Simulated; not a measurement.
## ¹¹⁹Sn Mössbauer parameters in Mg2SnO4

Cell: a Materials Project structure (computed, not necessarily an observed phase).

Space group Fd-3m:1 (No. 227); a = 8.6799 Å.

| site | Wyckoff | site symmetry | x | y | z |
| --- | --- | --- | --- | --- | --- |
| Mg | 16d | .-3m | 0.3750 | 0.3750 | 0.6250 |
| Sn | 8a | -43m | 0.7500 | 0.7500 | 0.2500 |
| O | 32e | .3m | 0.6173 | 0.8827 | 0.1173 |

One atom of each set is listed; the run and its k-mesh use a cell of 14 atoms with edges of 6.14, 6.14, 6.14 Å.

Computed with an electronic-structure code: DFT, PBE, plane waves and PAW, scalar-relativistic, 420 eV cutoff, Γ-centred 5×5×5 k-points, Fermi–Dirac smearing 0.02 eV.

Isomer shifts (against SnO₂) follow from the electron density at the nucleus, δ = α(ρ − ρ₀), with α = 0.099 mm s⁻¹ a₀³ and ρ₀ = 183191.44 a₀⁻³ from a line fitted to 8 measured compounds at this level of theory (rms miss 0.12 mm/s). ΔE_Q = ½eQV_zz(1 + η²/3)^½ with Q = -0.132 b for the 23.9 keV state.

(1) Where do the absorption lines lie?

Results:

(1) Sn (2 atoms a cell): δ = 0.50, |ΔE_Q| = 0.00 mm/s, a single line at 0.50 mm/s.

The run behind this (14 atoms in its input) took 5.9 s on one thread of Intel Xeon 6975P-C (Granite Rapids). Command: `dft run input.yaml --threads 1 --pin off --max-ram 2560MiB --backend cpu --events-out ev --progress --plain --runs-dir out`. The host was shared, and the program was a development build.
